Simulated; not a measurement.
Set up this calculation, as the native input.

```yaml
Task: single point
Functional: PBEsol
Potentials_or_basis: built-in PAW
Cutoff: "420 eV (not typed: the program's choice for these potentials)"
k_mesh: 6 × 6 × 6
Occupations: fermi-dirac, width 0.05 eV
Spin: collinear spin, ferromagnetic start
Starting_moments: "[0.0, 0.0, 0.0, 0.0, 4.0, 4.0, 4.0, 4.0] μB"
```

MnGe:

```xyz
8
Lattice="4.7250 0.0000 0.0000 0.0000 4.7250 0.0000 0.0000 0.0000 4.7250" Properties=species:S:1:pos:R:3 pbc="T T T"
Ge    0.7448    0.7448    0.7448
Ge    3.1073    1.6177    3.9802
Ge    3.9802    3.1073    1.6177
Ge    1.6177    3.9802    3.1073
Mn    4.0771    4.0771    4.0771
Mn    1.7146    3.0104    0.6479
Mn    0.6479    1.7146    3.0104
Mn    3.0104    0.6479    1.7146
```

The cell is a database's computed one.

One way to write it, as run:

input.yaml

```yaml
crystal:
  lattice:
    - [4.72500306, 0.0, 0.0]
    - [0.0, 4.72500306, 0.0]
    - [0.0, 0.0, 4.72500306]
  atoms:
    - { symbol: Ge, position: [0.15763663, 0.15763663, 0.15763663] }
    - { symbol: Ge, position: [0.65763663, 0.34236337, 0.84236337] }
    - { symbol: Ge, position: [0.84236337, 0.65763663, 0.34236337] }
    - { symbol: Ge, position: [0.34236337, 0.84236337, 0.65763663] }
    - { symbol: Mn, position: [0.86288818, 0.86288818, 0.86288818], spin: 4.0 }
    - { symbol: Mn, position: [0.36288818, 0.63711182, 0.13711182], spin: 4.0 }
    - { symbol: Mn, position: [0.13711182, 0.36288818, 0.63711182], spin: 4.0 }
    - { symbol: Mn, position: [0.63711182, 0.13711182, 0.36288818], spin: 4.0 }
hamiltonian:
  xc: pbesol
  pseudopotentials: { kind: paw }
magnetization:
  spin_polarized: true
kpoints:
  mp_grid: { grid: [6, 6, 6] }
scf:
  occupations: { method: fermi_dirac, width: 0.05 }
output:
  forces: true
  stress: true
  eigenvalues: true
```

Potentials or basis: built-in PAW.

The run is started by

```bash
$ dft run input.yaml --threads 4 --pin off --max-ram 11264MiB --backend cpu --events-out ev --progress --plain --runs-dir out
```

It gave:

```json
{
  "Pressure": "-4.3 GPa",
  "Largest force": "0.071 eV/Å",
  "Band gap on the k mesh": "none (metal or under the smearing width)",
  "Net moment": "7.70 μB per cell",
  "Absolute moment": "9.04 μB per cell",
  "Site moments": "Ge -0.09; Mn +2.00 μB"
}
```

Caveat: the PAW data sets come from PBE, with cores solved anew for the run's functional, which leaves a small shift of forces and pressure.

Wall time 49 s on 4 threads of Arm Neoverse V1, with other jobs on the host, peak memory 1.4 GiB.
